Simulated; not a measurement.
# RuSb₂

The computed numbers are results of PBE with spin–orbit coupling (two-component spinors) in a plane-wave PAW code at 420 eV, 6×4×10 k-mesh, Gaussian smearing of 0.05 eV; PAW files: the program's generated set soft_2.

```xyz
6
Lattice="6.0210 0.0000 0.0000 0.0000 6.7469 0.0000 0.0000 0.0000 3.2306" Properties=species:S:1:pos:R:3 pbc="T T T"
Sb    1.0996    2.4140    0.0000
Sb    4.9214    4.3329    0.0000
Sb    4.1101    0.9594    1.6153
Sb    1.9109    5.7875    1.6153
Ru    0.0000    0.0000    0.0000
Ru    3.0105    3.3735    1.6153
```

The chain of runs began from a cell as deposited in COD, expanded in volume.

The run above is the reference. The same cell was run again with other input settings; several of them aren't fit for production, so the rows show the settings' effect and aren't properties of the material.

```tsv
keys changed	outcome	ΔE (meV/atom)	P (GPa)	gap on the mesh (eV)	cell moment (μB)	largest force component (eV/Å)	SCF iterations	rough core-seconds	new warnings
none (reference)	converged	0.0	0.0	0.06	0.00 (no moment typed)	0.009	–	–	–
hamiltonian.hubbard: {"sites": [{"species": "Ru", "l": "d", "u_eff": 2.0}], "double_counting": "fll"}	converged	–	-0.4	0.08	0.00 (no moment typed)	0.070	9	700	–
```

ΔE is the energy with the smearing extrapolated to zero. It is left out where the change alters the Hamiltonian or the spin treatment. The varied runs start from atomic densities (corrected by the program's trained start where that serves), with the default search for lower states unless a row changes it.

Problem. What happens with these changes: hamiltonian.xc: "pbe" → "lda"?

Solution. outcome converged, P (GPa) -7.1, gap on the mesh (eV) 0.05, cell moment (μB) 0.00 (no moment typed), largest force component (eV/Å) 0.144, SCF iterations 8, rough core-seconds 400.

1 further run (cut off, refused for memory, with changed atoms or starts, or in doubt) is left out. The relaxed cell is 4 % larger in volume than the cell of this structure in the Crystallography Open Database (21.05 Å³/atom, 1977).

Hardware for the timed runs behind this: 4 threads of Arm Neoverse V1. The hosts were shared with other jobs. The program was a development build.
